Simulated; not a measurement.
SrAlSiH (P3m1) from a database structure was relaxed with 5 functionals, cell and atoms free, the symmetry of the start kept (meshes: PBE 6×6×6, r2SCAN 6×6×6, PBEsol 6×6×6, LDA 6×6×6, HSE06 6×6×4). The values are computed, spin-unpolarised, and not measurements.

The HSE06 result:
```
Sr Al Si H
1.0
     4.21485    0.00000    0.00000
    -2.10742    3.65017    0.00000
     0.00000    0.00000    4.94332
Sr Al Si H
1 1 1 1
Direct
  0.00000 0.00000 0.00164
  0.66667 0.33333 0.45979
  0.33333 0.66667 0.55410
  0.66667 0.33333 0.10747
```

It is trigonal, P3m1 (No. 156); a = 4.215 Å, c = 4.943 Å in the conventional setting, 19.01 Å³ an atom. Sr has 3 H at 2.49 Å and 6 Si at 3.29–3.66 Å; Al has 1 H at 1.74 Å and 3 Si at 2.48 Å; Si has 3 Al at 2.48 Å and 6 Sr at 3.29–3.66 Å; H has 1 Al at 1.74 Å and 3 Sr at 2.49 Å.

**Question.** How does the cell change with PBEsol?

**Answer.** a = 4.209 Å, c = 4.788 Å; the volume differs by -3.4 % from HSE06's. Sr is surrounded by 3 H at 2.47 Å and 6 Si at 3.25–3.58 Å; Al is surrounded by 1 H at 1.76 Å and 3 Si at 2.47 Å; Si is surrounded by 3 Al at 2.47 Å and 6 Sr at 3.25–3.58 Å (further sites aren't listed).

**Question.** What lattice does LDA give?

**Answer.** a = 4.176 Å, c = 4.710 Å; the volume differs by -6.5 % from HSE06's. Sr is surrounded by 3 H at 2.45 Å and 6 Si at 3.22–3.53 Å; Al is surrounded by 1 H at 1.76 Å and 3 Si at 2.45 Å; Si is surrounded by 3 Al at 2.45 Å and 6 Sr at 3.22–3.53 Å (further sites aren't listed).

**Question.** Held at the r2SCAN cell, what mean stress does LDA find, and does its sign point to its own minimum?

**Answer.** Yes. LDA -3.07 GPa, and its relaxed volume is -7.1 % from r2SCAN's. Compression counts positive, so a positive stress asks for a larger cell.

Wall times with 4 atoms in the input: LDA single point, 8.7 s; PBE band structure, 9.8 s; PBE relaxation, 12 s; LDA relaxation, 15 s; PBEsol relaxation, 18 s; r2SCAN relaxation, 28 s; HSE06 relaxation, 4.2 min. They ran on 2 threads of Arm Neoverse V1. Launch command: `dft run input.yaml --threads 2 --pin off --max-ram 2211MiB --backend cpu --events-out ev --progress --plain --runs-dir out`. The times give a sense of scale, and aren't a controlled comparison. The hosts were shared, and the program was a development build.
